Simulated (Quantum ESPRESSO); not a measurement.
TaC:

```
Ta C
1.0
     0.00000    2.22300    2.22300
     2.22300    0.00000    2.22300
     2.22300    2.22300    0.00000
Ta C
1 1
Direct
  0.00000 0.00000 0.00000
  0.50000 0.50000 0.50000
```

```yaml
Program: Quantum ESPRESSO 7.5
Task: phonons
Functional: LDA
Potentials_or_basis: JTH 2.0 LDA
Cutoff: 490 eV
Density_cutoff: 2939 eV
k_mesh: 10 × 10 × 10
Occupations: cold, width 0.136 eV
Spin: no spin polarisation
Form_of_the_LDA_correlation: PW92
Mixing_beta: 0.5
Most_SCF_iterations: 120
SCF_threshold: 4e-10 Ry
```

Which optical modes does the crystal have at the zone centre, and which show in infrared and Raman spectra?

The optical modes are T1u. Infrared active: T1u. None is Raman active.

Optical modes at Γ, degenerate ones joined:
```csv
cm⁻¹,components,symmetry,active in
551,3,T1u,IR
```

Timing: the LDA phonon run behind this took 5.5 min of wall time on one thread of Arm Neoverse V1. The host was shared with other jobs, which can slow a run.
